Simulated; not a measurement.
# How much do the gradients of GaN with Si replacing N depend on the method?

Cell: a supercell of GaN (wurtzite type, P6_3mc) built from a COD entry, with the ions relaxed around the defect (PBE).

Space group P3m1 (No. 156); a = 6.3600, c = 10.3320 Å, γ = 120.00°.

| site | Wyckoff | site symmetry | x | y | z |
| --- | --- | --- | --- | --- | --- |
| Ga1 | 1a | 3m. | 0.0000 | 0.0000 | 0.9707 |
| Ga2 | 1a | 3m. | 0.0000 | 0.0000 | 0.4943 |
| Ga3 | 3d | .m. | 0.0048 | 0.5024 | 0.0011 |
| Ga4 | 3d | .m. | 0.9942 | 0.4971 | 0.5035 |
| Ga9 | 3d | .m. | 0.1789 | 0.8211 | 0.2608 |
| Ga10 | 3d | .m. | 0.1685 | 0.8315 | 0.7432 |
| Ga15 | 1c | 3m. | 0.6667 | 0.3333 | 0.2458 |
| Ga16 | 1c | 3m. | 0.6667 | 0.3333 | 0.7566 |
| Si | 1a | 3m. | 0.0000 | 0.0000 | 0.1807 |
| N18 | 1a | 3m. | 0.0000 | 0.0000 | 0.6855 |
| N19 | 3d | .m. | 0.0016 | 0.5008 | 0.1887 |
| N20 | 3d | .m. | 0.9930 | 0.4965 | 0.6886 |
| N25 | 3d | .m. | 0.1709 | 0.8291 | 0.4493 |
| N26 | 3d | .m. | 0.1721 | 0.8279 | 0.9272 |
| N31 | 1c | 3m. | 0.6667 | 0.3333 | 0.4358 |
| N32 | 1c | 3m. | 0.6667 | 0.3333 | 0.9436 |

One atom of each set is listed.

First run. Level of theory: DFT, PBE, plane waves and PAW, scalar-relativistic, 420 eV cutoff, Γ-centred 4×4×2 k-points, Fermi–Dirac smearing 0.01 eV, cell charge -1.

```tsv
site	V_zz (10²¹ V/m²)	η
Ga1	-5.17	0.00
Ga2	3.20	0.00
Ga3	-1.99	0.17
Ga4	-0.14	0.72
Ga9	-7.05	0.37
Ga10	1.91	0.51
Ga15	2.90	0.00
Ga16	-1.27	0.00
Si	1.09	0.00
N18	-0.44	0.00
N19	-3.56	0.37
N20	-0.63	0.59
N25	-1.47	0.11
N26	-1.80	0.77
```

Second run. The same atoms and settings, except that the functional is r2SCAN and the cutoff is 500 eV.

Q: Given the first result, estimate the second.

A: 

```tsv
site	V_zz	η	change of V_zz
Ga1	-5.74	0.00	-0.57
Ga2	3.47	0.00	+0.27
Ga3	-2.09	0.17	-0.10
Ga4	-0.18	0.19	-0.04
Ga9	-8.04	0.35	-0.99
Ga10	1.93	0.52	+0.02
Ga15	3.13	0.00	+0.23
Ga16	-1.32	0.00	-0.05
Si	1.41	0.00	+0.32
N18	-0.47	0.00	-0.03
N19	-3.91	0.36	-0.35
N20	-0.66	0.59	-0.03
N25	-1.56	0.09	-0.09
N26	-1.88	0.75	-0.08
```

The largest change of V_zz is on Ga9, from -7.05 to -8.04. In per cent, |V_zz| changes by +8 to +14 on Ga, +10 on N (all sites that start above 2). On Ga4 V_xx and V_yy change places (or their axes turn by over 50°), so the two values of η hide a larger change. The table leaves out 2 of the 16 sites, with |V_zz| up to 0.28; their tensors move by 0.02 at most along any direction. The statements above cover all sites.

The run isn't spin-polarised, and a state with spin may lie lower. The defect repeats with the cell of 32 atoms, so it feels its images: sites between two images don't show the values beside a lone defect, and zeros or small values of η there can come from the images' arrangement. Ga and N carry a gradient in the pure host already, so the values there aren't the defect's effect alone. The relaxation keeps the site symmetry 3m of the start, so the impurity can move only along its axis; a distortion that would localise the partly filled state isn't explored. A uniform background compensates the cell's charge. The defect cell has no gap above 0.1 eV on its mesh, so the values can hang on the smearing and the k-mesh.
For the first run: The cell keeps the host's lattice, where the PBE pressure is 16 GPa (in a charged cell this depends on the convention for the mean potential).
For the second run: The cell keeps the host's lattice, where the r2SCAN pressure is 10 GPa (in a charged cell this depends on the convention for the mean potential).

Timing: of two timed runs behind this (inputs of 32 atoms), the shorter took 3.1 min of wall time and the longer 4.3 min, on one thread of Arm Neoverse V1. Launch command: `dft run input.yaml --threads 1 --pin off --max-ram 3072MiB --backend cpu --events-out ev --progress --plain --runs-dir out`. The machines were shared, and the program was a development build.
